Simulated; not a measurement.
A point defect in ZnSnO$_{3}$

Method: DFT PBE, scalar-relativistic, plane waves, PAW. Run with 420 eV cutoff, 2×2×2 k-mesh, shifted by half a step, Gaussian smearing of 0.01 eV, collinear spin in charge 0 alone.

Host crystal, relaxed:

```
CELL_PARAMETERS angstrom
2.67114 1.54219 4.73664
-2.67114 1.54219 4.73664
0.00000 -3.08437 4.73664
ATOMIC_POSITIONS crystal
Zn 0.28340 0.28340 0.28340
Zn 0.78340 0.78340 0.78340
Sn 0.00186 0.00186 0.00186
Sn 0.50186 0.50186 0.50186
O 0.89330 0.21338 0.60666
O 0.60666 0.89330 0.21338
O 0.21338 0.60666 0.89330
O 0.10666 0.71338 0.39330
O 0.71338 0.39330 0.10666
O 0.39330 0.10666 0.71338
```

Supercell of 40 atoms, rows in host cell vectors: 1 -1 1; 1 1 -1; -1 1 1. Atoms relax at the host's cell from a start displaced at random by 0.06 Å near the defect, so other minima may exist. The cell is small, so energies carry finite-size errors of tenths of an eV. The host's Kohn–Sham gap is 1.10 eV. Atoms are taken from and returned to the elements' standard states. Charged cells are corrected for image charges with the computed static dielectric tensor (mean 18.5) and aligned with the host's potential at far atoms (alignment terms reach 0.10 eV). No band-filling term is added, and the Fermi level counts from the host's valence band top.

The defect is an interstitial at (0.125, 0.125, 0.167) of the host cell.

```tsv
charge	E_f at the valence band top (eV)	over the neutral state (eV)	moment (μB)	largest move (Å)	atoms near the site
+1	-2.88	-2.35	0.00	0.45	3 O at 2.09 Å, 3 O at 2.15 Å, 1 Zn at 2.22 Å, 1 Sn at 2.47 Å
0	-0.53	0.00	0.50	0.45	1 O at 2.08 Å, 2 O at 2.09 Å, 3 O at 2.14 Å, 1 Zn at 2.23 Å, 1 Sn at 2.47 Å
```

Among the charges computed the stable one is +1 at the valence band top and stays so across the gap. In charge 0 the extra carrier would gain by moving to a band edge of the host, so it isn't bound in the gap. In charge 0 the cell has partly filled bands: a level of the defect may be part filled, the carrier may sit in the host's bands, or levels may cross between the k points, so transitions that involve it are doubtful. Other sites of the defect weren't tried. Fractional moments come from partly filled bands of the small cell.

**Question.** Which element is it? Judge by the nearest distance in charge 0 and covalent radii.
A. Be
B. Si
C. F
D. Li
E. Sr

**Answer.** D. The nearest neighbour is O at 2.08 Å, and the summed covalent radii with O are 1.62 Å for Be, 1.23 Å for F, 1.94 Å for Li, 1.77 Å for Si, 2.61 Å for Sr, so Li fits best. Bonds can miss such sums by a tenth of an ångström or more.

Time and hardware: 7 of the runs behind this took 3.3 s to 7.5 min of wall time each (median 13 s), on 1 to 4 threads of Arm Neoverse V1 or Arm Neoverse V2 (where recorded). For example: PBE single point (40 atoms), 13 s on 4 threads; PBE relaxation (2 runs, 41 atoms), 2.1 to 7.5 min each on 4 threads. Launch command of the longest: `dft run input.yaml --threads 4 --pin off --max-ram 10240MiB --backend cpu --events-out ev --progress --plain --runs-dir out`. This isn't a like-for-like benchmark. Some machines were shared, so the times are rough. The program was a development build.
